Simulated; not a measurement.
**YCo$_{3}$B$_{2}$: levels along high-symmetry lines**

```
CELL_PARAMETERS angstrom
5.03300 0.00000 0.00000
-2.51650 4.35871 0.00000
0.00000 0.00000 3.03800
ATOMIC_POSITIONS crystal
Y 0.00000 0.00000 0.00000
Co 0.50000 0.00000 0.50000
Co 0.50000 0.50000 0.50000
Co 0.00000 0.50000 0.50000
B 0.33333 0.66667 0.00000
B 0.66667 0.33333 0.00000
```

Atoms are numbered in the order listed.

The conventional cell has a = 5.033 Å, b = 5.033 Å, c = 3.038 Å, α = 90.00°, β = 90.00°, γ = 120.00°. Y (atom 1) has 6 B at 2.91 Å and 12 Co at 2.94 Å and 2 Y at 3.04 Å as nearest neighbours. Co (atom 2) has 4 B at 2.10 Å as nearest neighbours. Around B (atom 5) lie 6 Co at 2.10 Å.

The geometry is COD entry 1510629, unchecked; take it as a test cell.

These are results of DFT, PBE, all-electron LAPW, scalar-relativistic, not measurements.

Settings: a Γ-centred 7×7×10 k mesh, Fermi–Dirac smearing of 0.05 eV, basis error target 0.5 meV/atom, spin-polarised from start moments Co2 2, Co3 2, Co4 2 μB (the moments died away, and the run ended non-magnetic).

Points in fractions of the reciprocal vectors of this cell: Γ (0, 0, 0), M (0.5, 0, 0), K (0.333, 0.333, 0), A (0, 0, 0.5), L (0.5, 0, 0.5), H (0.333, 0.333, 0.5). The path joins them by straight lines in the order Γ–M–K–Γ–A–L–H–A–L; legs that retrace an earlier one aren't tabulated. Energies are in eV from the Fermi level.

Question: List the levels at L between -14 and 7 eV.

Answer: -7.09, -6.86, -5.97, -4.43, -4.14, -2.94, -2.90, -2.89, -2.45, -2.12, -1.85, -1.46, -1.27, -1.01, -0.65, -0.53, -0.52, -0.25, -0.15, 0.08, 1.44, 2.57, 3.83, 3.85, 4.56, 5.26, 5.88.

Question: List the levels at A between -14 and 7 eV.

Answer: -7.55, -6.77, -6.75, -3.31 (×2), -2.56 (×2), -2.42, -2.41 (×2), -2.26, -0.94 (×2), -0.68, -0.61 (×3), -0.47 (×2), -0.16 (×2), 0.57, 3.93, 5.64 (×2), 6.77, 6.79 (×2).

Question: List the levels at K between -14 and 7 eV.

Answer: -8.80 (×2), -5.60, -3.06 (×2), -3.00 (×2), -2.68, -2.44, -2.27 (×2), -1.46 (×2), -1.12, -0.85, -0.81 (×2), -0.34, 0.88, 1.44 (×2), 3.88, 4.12 (×2), 4.57 (×2), 5.75, 6.52 (×2).

Question: What is the band gap?

Answer: none: bands cross the Fermi level, a metal.

The run behind this (6 atoms in its input) took 66 s of wall time on 2 threads (processor not recorded). The program was a development build.
